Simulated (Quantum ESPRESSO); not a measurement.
# TiPbO3 (Pm-3m) in Quantum ESPRESSO: equation of state

Aim: energy against volume of TiPbO3 in PBE, for its equilibrium volume and stiffness.

Everything below comes from runs of Quantum ESPRESSO 7.5. Logs are shortened: lines on timing, memory, paths and dates and some standing lists are left out, and cuts for length are marked.

## 1. Starting point

The structure is cubic, space group Pm-3m (No. 221). The conventional cell has a = 3.969 Å, b = 3.969 Å, c = 3.969 Å, α = 90.00°, β = 90.00°, γ = 90.00°. Pb (site symmetry m-3m) is surrounded by 12 O at 2.81 Å. Ti (site symmetry m-3m) is surrounded by 6 O at 1.98 Å. O (site symmetry 4/mmm) has 2 Ti at 1.98 Å as nearest neighbours.

Measurements of this composition are mostly on another form, of space group No. 99.

## 2. Single point, PBE, 11.75 Å³/atom

pw.in

```
&CONTROL
  calculation = 'scf'
  prefix = 'pwscf'
  outdir = './tmp'
  pseudo_dir = './pseudo'
  tprnfor = .true.
  tstress = .true.
  disk_io = 'nowf'
/
&SYSTEM
  ibrav = 0
  nat = 5
  ntyp = 3
  ecutwfc = 55
  ecutrho = 440
  nbnd = 31
  occupations = 'smearing'
  smearing = 'fd'
  degauss = 0.00367493
/
&ELECTRONS
  conv_thr = 1d-09
  electron_maxstep = 120
  mixing_beta = 0.5
/
ATOMIC_SPECIES
Pb   207.2000 Pb.pbe-dn-kjpaw_psl.0.2.2.UPF
Ti    47.8670 ti_pbe_v1.4.uspp.F.UPF
O     15.9990 O.pbe-n-kjpaw_psl.0.1.UPF
CELL_PARAMETERS angstrom
   3.8880252652    0.0000000000    0.0000000000
   0.0000000000    3.8880252652    0.0000000000
   0.0000000000    0.0000000000    3.8880252652
ATOMIC_POSITIONS crystal
Pb     0.0000000000    0.0000000000    0.0000000000
Ti     0.5000000000    0.5000000000    0.5000000000
O      0.0000000000    0.5000000000    0.5000000000
O      0.5000000000    0.5000000000    0.0000000000
O      0.5000000000    0.0000000000    0.5000000000
K_POINTS automatic
7 7 7 0 0 0
```

Potentials or basis: SSSP 1.3 efficiency PBE.

The run is started by

```bash
$ OMP_NUM_THREADS=1 pw.x -in pw.in > pw.out
```

pw.out:

```text
This program is part of the open-source Quantum ESPRESSO suite
     for quantum simulation of materials; please cite
         "P. Giannozzi et al., J. Phys.:Condens. Matter 21 395502 (2009);
         "P. Giannozzi et al., J. Phys.:Condens. Matter 29 465901 (2017);
         "P. Giannozzi et al., J. Chem. Phys. 152 154105 (2020);
     in publications or presentations arising from this work. More details at

     file Pb.pbe-dn-kjpaw_psl.0.2.2.UPF: wavefunction(s)  6S renormalized
     file O.pbe-n-kjpaw_psl.0.1.UPF: wavefunction(s)  2P renormalized
     Message from routine setup:
     using ibrav=0 with symmetry is DISCOURAGED, use correct ibrav instead

     G-vector sticks info
     --------------------
     sticks:   dense  smooth     PW     G-vecs:    dense   smooth      PW
     Sum        1893     949    277                61805    21879    3431

     Using Slab Decomposition

     bravais-lattice index     =            0
     lattice parameter (alat)  =       7.3473  a.u.
     unit-cell volume          =     396.6284 (a.u.)^3
     number of atoms/cell      =            5
     number of atomic types    =            3
     number of electrons       =        44.00
     number of Kohn-Sham states=           31
     kinetic-energy cutoff     =      55.0000  Ry
     charge density cutoff     =     440.0000  Ry
     scf convergence threshold =      1.0E-09
     mixing beta               =       0.5000
     number of iterations used =            8  plain     mixing
     Exchange-correlation= SLA  PW   PBX  PBC
                           (   1   4   3   4   0   0   0)

     celldm(1)=   7.347303  celldm(2)=   0.000000  celldm(3)=   0.000000
     celldm(4)=   0.000000  celldm(5)=   0.000000  celldm(6)=   0.000000

     crystal axes: (cart. coord. in units of alat)
               a(1) = (   1.000000   0.000000   0.000000 )
               a(2) = (   0.000000   1.000000   0.000000 )
               a(3) = (   0.000000   0.000000   1.000000 )

     reciprocal axes: (cart. coord. in units 2 pi/alat)
               b(1) = (  1.000000  0.000000  0.000000 )
               b(2) = (  0.000000  1.000000  0.000000 )
               b(3) = (  0.000000  0.000000  1.000000 )

     PseudoPot. # 1 for Pb read from file:
     Pb.pbe-dn-kjpaw_psl.0.2.2.UPF
     Pseudo is Projector augmented-wave + core cor, Zval = 14.0
     Generated using "atomic" code by A. Dal Corso  v.5.0.99 svn rev. 10869
     Shape of augmentation charge: PSQ
     Using radial grid of 1281 points,  6 beta functions with:
                l(1) =   0
                l(2) =   0
                l(3) =   1
                l(4) =   1
                l(5) =   2
                l(6) =   2
     Q(r) pseudized with 0 coefficients

     PseudoPot. # 2 for Ti read from file:
     ti_pbe_v1.4.uspp.F.UPF
     Pseudo is Ultrasoft + core correction, Zval = 12.0
     Generated by new atomic code, or converted to UPF format
     Using radial grid of  851 points,  6 beta functions with:
                l(1) =   0
                l(2) =   0
                l(3) =   1
                l(4) =   1
                l(5) =   2
                l(6) =   2
     Q(r) pseudized with  6 coefficients,  rinner =    1.000   1.000   1.000
                                                       1.000   1.000

     PseudoPot. # 3 for O  read from file:
     O.pbe-n-kjpaw_psl.0.1.UPF
     Pseudo is Projector augmented-wave + core cor, Zval =  6.0
     Generated using "atomic" code by A. Dal Corso  v.5.0.99 svn rev. 10869
     Shape of augmentation charge: BESSEL
     Using radial grid of 1095 points,  4 beta functions with:
                l(1) =   0
                l(2) =   0
                l(3) =   1
                l(4) =   1
     Q(r) pseudized with 0 coefficients

     atomic species   valence    mass     pseudopotential
     Pb               14.00   207.20000     Pb( 1.00)
     Ti               12.00    47.86700     Ti( 1.00)
     O                 6.00    15.99900     O ( 1.00)

     48 Sym. Ops., with inversion, found

   Cartesian axes

     site n.     atom                  positions (alat units)
         1        Pb     tau(   1) = (   0.0000000   0.0000000   0.0000000  )
         2        Ti     tau(   2) = (   0.5000000   0.5000000   0.5000000  )
         3        O      tau(   3) = (   0.0000000   0.5000000   0.5000000  )
         4        O      tau(   4) = (   0.5000000   0.5000000   0.0000000  )
         5        O      tau(   5) = (   0.5000000   0.0000000   0.5000000  )

     number of k points=    20  Fermi-Dirac smearing, width (Ry)=  0.0037
                       cart. coord. in units 2pi/alat
        k(    1) = (   0.0000000   0.0000000   0.0000000), wk =   0.0058309
        k(    2) = (   0.0000000   0.0000000   0.1428571), wk =   0.0349854
        k(    3) = (   0.0000000   0.0000000   0.2857143), wk =   0.0349854
        k(    4) = (   0.0000000   0.0000000   0.4285714), wk =   0.0349854
        k(    5) = (   0.0000000   0.1428571   0.1428571), wk =   0.0699708
        k(    6) = (   0.0000000   0.1428571   0.2857143), wk =   0.1399417
[... 12 lines left out ...]
        k(   19) = (   0.2857143   0.4285714   0.4285714), wk =   0.1399417
        k(   20) = (   0.4285714   0.4285714   0.4285714), wk =   0.0466472

     Dense  grid:    61805 G-vectors     FFT dimensions: (  50,  50,  50)

     Smooth grid:    21879 G-vectors     FFT dimensions: (  36,  36,  36)

     Check: negative core charge=   -0.000002

     Initial potential from superposition of free atoms

     starting charge      42.9976, renormalised to      44.0000

     negative rho (up, down):  1.123E-03 0.000E+00
     Starting wfcs are   31 randomized atomic wfcs

     Self-consistent Calculation

     iteration #  1     ecut=    55.00 Ry     beta= 0.50
     Davidson diagonalization with overlap
     ethr =  1.00E-02,  avg # of iterations =  3.6

     negative rho (up, down):  1.500E-03 0.000E+00

     total energy              =   -1114.80838604 Ry
     estimated scf accuracy    <       1.08878914 Ry

     iteration #  2     ecut=    55.00 Ry     beta= 0.50
     Davidson diagonalization with overlap
     ethr =  2.47E-03,  avg # of iterations =  3.0

     negative rho (up, down):  6.818E-04 0.000E+00

     total energy              =   -1114.77592933 Ry
     estimated scf accuracy    <       1.83189202 Ry

     iteration #  3     ecut=    55.00 Ry     beta= 0.50
     Davidson diagonalization with overlap
     ethr =  2.47E-03,  avg # of iterations =  2.0

     negative rho (up, down):  9.518E-04 0.000E+00

     total energy              =   -1115.18308703 Ry
     estimated scf accuracy    <       0.16828222 Ry

     iteration #  4     ecut=    55.00 Ry     beta= 0.50
     Davidson diagonalization with overlap
     ethr =  3.82E-04,  avg # of iterations =  4.1

     negative rho (up, down):  1.132E-03 0.000E+00

     total energy              =   -1115.19042064 Ry
     estimated scf accuracy    <       0.02315012 Ry

     iteration #  5     ecut=    55.00 Ry     beta= 0.50
     Davidson diagonalization with overlap
     ethr =  5.26E-05,  avg # of iterations =  7.2

     negative rho (up, down):  1.080E-03 0.000E+00

     total energy              =   -1115.20108345 Ry
     estimated scf accuracy    <       0.00300539 Ry

     iteration #  6     ecut=    55.00 Ry     beta= 0.50
     Davidson diagonalization with overlap
     c_bands:  1 eigenvalues not converged
     ethr =  6.83E-06,  avg # of iterations =  8.9

     negative rho (up, down):  1.108E-03 0.000E+00

     total energy              =   -1115.20198230 Ry
     estimated scf accuracy    <       0.00048356 Ry

     iteration #  7     ecut=    55.00 Ry     beta= 0.50
     Davidson diagonalization with overlap
     ethr =  1.10E-06,  avg # of iterations =  3.0

     negative rho (up, down):  1.101E-03 0.000E+00

     total energy              =   -1115.20209628 Ry
     estimated scf accuracy    <       0.00004429 Ry

     iteration #  8     ecut=    55.00 Ry     beta= 0.50
     Davidson diagonalization with overlap
     ethr =  1.01E-07,  avg # of iterations =  4.5

     negative rho (up, down):  1.102E-03 0.000E+00

     total energy              =   -1115.20211685 Ry
     estimated scf accuracy    <       0.00000555 Ry

     iteration #  9     ecut=    55.00 Ry     beta= 0.50
     Davidson diagonalization with overlap
     ethr =  1.26E-08,  avg # of iterations =  3.9

     negative rho (up, down):  1.104E-03 0.000E+00
[... 35 lines left out ...]
     negative rho (up, down):  1.103E-03 0.000E+00

     total energy              =   -1115.20211842 Ry
     estimated scf accuracy    <          2.8E-09 Ry

     iteration # 14     ecut=    55.00 Ry     beta= 0.50
     Davidson diagonalization with overlap
     ethr =  6.36E-12,  avg # of iterations =  5.5

     negative rho (up, down):  1.103E-03 0.000E+00

     total energy              =   -1115.20211843 Ry
     estimated scf accuracy    <          3.3E-09 Ry

     iteration # 15     ecut=    55.00 Ry     beta= 0.50
     Davidson diagonalization with overlap
     ethr =  6.36E-12,  avg # of iterations =  2.1

     negative rho (up, down):  1.103E-03 0.000E+00

     End of self-consistent calculation

          k = 0.0000 0.0000 0.0000 (  2777 PWs)   bands (ev):

   -45.0739 -21.3461 -21.3461 -21.3461  -6.5861  -5.4116  -5.4116  -3.8742
    -3.8742  -3.8742  -3.7350  -3.7350   5.8212   7.6109   7.6109   7.6109
    10.0399  10.0399  10.0399  10.6395  10.6395  10.6395  13.3596  13.3596
    13.3596  15.7316  15.7316  19.4936  19.4936  19.4936  21.7762

          k = 0.0000 0.0000 0.1429 (  2737 PWs)   bands (ev):

   -45.0736 -21.3609 -21.3456 -21.3456  -6.4841  -5.3757  -5.3688  -3.8842
    -3.8842  -3.8734  -3.7775  -3.7276   5.3522   7.6926   7.6926   7.9436
     9.8378   9.8378   9.9925  10.2959  10.5673  10.5673  13.3608  13.7586
    13.7586  15.7321  16.3311  18.2194  19.2566  19.2566  22.0908

          k = 0.0000 0.0000 0.2857 (  2733 PWs)   bands (ev):

   -45.0730 -21.3940 -21.3443 -21.3443  -6.2453  -5.2872  -5.2717  -3.9064
    -3.9064  -3.8810  -3.8716  -3.7124   4.7101   7.6245   7.9116   7.9116
     9.3344   9.3344   9.8899  10.5754  10.5754  10.6098  13.3635  14.5207
    14.5207  15.7333  16.3002  17.3860  18.7476  18.7476  22.8891

          k = 0.0000 0.0000 0.4286 (  2750 PWs)   bands (ev):

   -45.0724 -21.4202 -21.3434 -21.3434  -6.0417  -5.2056  -5.1945  -3.9746
    -3.9241  -3.9241  -3.8701  -3.7017   4.3701   6.9510   8.1875   8.1875
     8.8715   8.8715   9.8114  10.6283  10.6283  11.5657  13.3658  14.8179
    15.0696  15.0696  15.7341  18.0020  18.3570  18.3570  23.6794

          k = 0.0000 0.1429 0.1429 (  2738 PWs)   bands (ev):
[... 90 lines left out ...]
          k = 0.2857 0.2857 0.4286 (  2726 PWs)   bands (ev):

   -45.0704 -21.4156 -21.3887 -21.3884  -5.5347  -5.2155  -5.1031  -3.8917
    -3.8697  -3.7117  -3.6644  -3.6351   4.2458   6.6429   6.8982   7.0232
     7.8192   7.8594   9.3519  10.6155  10.6378  10.8928  14.6579  15.0750
    15.3206  17.0007  17.6065  18.3038  18.4165  19.1470  24.7646

          k = 0.2857 0.4286 0.4286 (  2725 PWs)   bands (ev):

   -45.0699 -21.4145 -21.4144 -21.3875  -5.4587  -5.1489  -5.1287  -3.8717
    -3.8357  -3.6392  -3.6201  -3.5396   4.3807   6.4861   6.5426   6.8830
     7.1520   7.8187   8.4801  10.7595  10.7620  11.1624  15.0454  15.1544
    15.4771  17.5786  17.9663  18.3147  18.6874  19.6269  24.0570

          k = 0.4286 0.4286 0.4286 (  2743 PWs)   bands (ev):

   -45.0694 -21.4134 -21.4133 -21.4133  -5.2659  -5.2099  -5.2099  -3.8304
    -3.8304  -3.5067  -3.4878  -3.4878   5.0218   6.0595   6.0595   6.7521
     7.1460   7.1460   7.2362  11.1384  11.1384  11.1656  15.3319  15.4359
    15.4359  18.2129  18.5449  18.5449  19.6194  19.6194  23.7881

     the Fermi energy is    12.4402 ev

!    total energy              =   -1115.20211843 Ry
     estimated scf accuracy    <          1.8E-10 Ry
     smearing contrib. (-TS)   =      -0.00000000 Ry
     internal energy E=F+TS    =   -1115.20211843 Ry

     The total energy is F=E-TS. E is the sum of the following terms:
     one-electron contribution =     -68.13001543 Ry
     hartree contribution      =      67.23519620 Ry
     xc contribution           =     -84.90801678 Ry
     ewald contribution        =    -272.40172861 Ry
     one-center paw contrib.   =    -756.99755380 Ry

     convergence has been achieved in  15 iterations

     negative rho (up, down):  1.103E-03 0.000E+00

     Forces acting on atoms (cartesian axes, Ry/au):

     atom    1 type  1   force =     0.00000000    0.00000000    0.00000000
     atom    2 type  2   force =     0.00000000    0.00000000    0.00000000
     atom    3 type  3   force =     0.00000000    0.00000000    0.00000000
     atom    4 type  3   force =     0.00000000    0.00000000    0.00000000
     atom    5 type  3   force =     0.00000000    0.00000000    0.00000000

     Total force =     0.000000     Total SCF correction =     0.000000

     Computing stress (Cartesian axis) and pressure

     negative rho (up, down):  1.103E-03 0.000E+00
          total   stress  (Ry/bohr**3)                   (kbar)     P=      116.78
   0.00079389   0.00000000   0.00000000          116.78        0.00        0.00
   0.00000000   0.00079389   0.00000000            0.00      116.78        0.00
   0.00000000   0.00000000   0.00079389            0.00        0.00      116.78

=------------------------------------------------------------------------------=
   JOB DONE.
=------------------------------------------------------------------------------=
```

It took 69 s on 1 thread of Arm Neoverse V1, shared host; peak memory 0.28 GiB.

Results:

| Item | Value |
| --- | --- |
| Free energy | -15173.0978 eV |
| Pressure | 11.7 GPa |
| Band gap on the k mesh | 1.79 eV, indirect (least direct gap 1.80 eV) |

Caveat: spin-orbit coupling is left out, which as a rule narrows the gap of such compounds by several tenths of an eV; an odd mesh through Γ misses points on the zone boundary, where band edges often lie.

## 3. Single point, PBE, 12.00 Å³/atom

Edit pw.in of step 2 so:

```diff
@@ -30,5 +30,5 @@
 CELL_PARAMETERS angstrom
-   3.8880252652    0.0000000000    0.0000000000
-   0.0000000000    3.8880252652    0.0000000000
-   0.0000000000    0.0000000000    3.8880252652
+   3.9154066270    0.0000000000    0.0000000000
+   0.0000000000    3.9154066270    0.0000000000
+   0.0000000000    0.0000000000    3.9154066270
 ATOMIC_POSITIONS crystal
```

Potentials or basis: SSSP 1.3 efficiency PBE.

The run is started by

```bash
$ OMP_NUM_THREADS=1 pw.x -in pw.in > pw.out
```

Run time: 60 s. Hardware: 1 thread of Arm Neoverse V1, shared host; peak memory 0.28 GiB.

The run converged. Its results:

```
Free energy            : -15173.1731 eV
Pressure               : 7.2 GPa
Band gap on the k mesh : 1.82 eV, indirect (least direct gap 1.82 eV)
```

Caveat: spin-orbit coupling is left out, which as a rule narrows the gap of such compounds by several tenths of an eV; an odd mesh through Γ misses points on the zone boundary, where band edges often lie.

## 4. Single point, PBE, 12.26 Å³/atom

Edit pw.in of step 3 so:

```diff
@@ -30,5 +30,5 @@
 CELL_PARAMETERS angstrom
-   3.9154066270    0.0000000000    0.0000000000
-   0.0000000000    3.9154066270    0.0000000000
-   0.0000000000    0.0000000000    3.9154066270
+   3.9424102846    0.0000000000    0.0000000000
+   0.0000000000    3.9424102846    0.0000000000
+   0.0000000000    0.0000000000    3.9424102846
 ATOMIC_POSITIONS crystal
```

The run is started by

```bash
$ OMP_NUM_THREADS=1 pw.x -in pw.in > pw.out
```

It took 68 s on 1 thread of Arm Neoverse V1, shared host; peak memory 0.29 GiB.

The run converged. Its results:

```yaml
Free_energy: -15173.2149 eV
Pressure: 3.1 GPa
Band_gap_on_the_k_mesh: 1.83 eV, indirect (least direct gap 1.84 eV)
```

Caveat: spin-orbit coupling is left out, which as a rule narrows the gap of such compounds by several tenths of an eV; an odd mesh through Γ misses points on the zone boundary, where band edges often lie.

## 5. Single point, PBE, 12.51 Å³/atom

Edit pw.in of step 4 so:

```diff
@@ -30,5 +30,5 @@
 CELL_PARAMETERS angstrom
-   3.9424102846    0.0000000000    0.0000000000
-   0.0000000000    3.9424102846    0.0000000000
-   0.0000000000    0.0000000000    3.9424102846
+   3.9690490000    0.0000000000    0.0000000000
+   0.0000000000    3.9690490000    0.0000000000
+   0.0000000000    0.0000000000    3.9690490000
 ATOMIC_POSITIONS crystal
```

The run is started by

```bash
$ OMP_NUM_THREADS=1 pw.x -in pw.in > pw.out
```

Wall time 76 s (1 thread of Arm Neoverse V1, shared host); peak memory 0.3 GiB.

It converged, with:

| Property | Result |
| --- | --- |
| Free energy | -15173.2268 eV |
| Pressure | -0.5 GPa |
| Band gap on the k mesh | 1.85 eV, indirect (least direct gap 1.86 eV) |

Caveat: spin-orbit coupling is left out, which as a rule narrows the gap of such compounds by several tenths of an eV; an odd mesh through Γ misses points on the zone boundary, where band edges often lie.

[end of part 1 of 2]
